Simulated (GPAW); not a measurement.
Runs of GPAW 26.7.0 on NiPt. It takes space group R-3m (No. 166, trigonal). Conventional cell: a = 2.707 Å, b = 2.707 Å, c = 12.689 Å, α = 90.00°, β = 90.00°, γ = 120.00°. Pt (site symmetry -3m) is surrounded by 6 Ni at 2.63 Å and 6 Pt at 2.71 Å. Ni (site symmetry -3m) has 6 Pt at 2.63 Å and 6 Ni at 2.71 Å as nearest neighbours. The cell comes from a database or a generator and needn't be the stable form of this composition.

```tsv
task	level	potentials or basis	k mesh	band path	band points	ranks	pressure (GPa)	moment (μB)	V0 of scaled cells (Å³/atom)	B0 (GPa)
band structure	LDA	the program's PAW data sets (release 1.2.1) made for this functional, pw	8 × 8 × 8	GLB1,BZGX,QFP1Z,LP	80	-	(c)	1.11	-	-
equation of state	LDA	the program's PAW data sets (release 1.2.1) made for this functional, pw	8 × 8 × 8	-	-	4	-	-	12.72	268
single point	PBEsol	PAW data sets generated in the run's folder for this functional, pw	11 × 11 × 11	-	-	-	-6.4	(a)	-	-
band structure	PBEsol	PAW data sets generated in the run's folder for this functional, pw	8 × 8 × 8	GLB1,BZGX,QFP1Z,LP	80	-	(b)	1.15	-	-
equation of state	PBEsol	PAW data sets generated in the run's folder for this functional, pw	11 × 11 × 11	-	-	4	-	-	13.06	252
```

Alike in all rows: spin collinear, ferromagnetic start; cell as given; cutoff (eV) 600; smearing fermi-dirac 0.05 eV.

**Question.** Estimate the missing entries.

**Answer.** (a) 1.03; (b) -5.9; (c) -12.7.

Caveats: the stock nickel data set gives pressures a few GPa off other programs; the cell was scaled at fixed shape and fractional positions, which overstates the stiffness of a crystal with free parameters, most of all of layers and chains (some runs).

Not every run made on this cell is shown here.

Wall time of the runs with 2 atoms in the input: PBEsol band structure, 4.5 min on one thread; LDA band structure, 5 min on one thread; PBEsol single point, 6.8 min on one thread; LDA equation of state, 7.2 min on 4 MPI ranks; PBEsol equation of state, 14 min on 4 MPI ranks. They ran on various AMD EPYC and Arm Neoverse processors. Each time covers all that its run computed. The hosts were shared with other jobs.
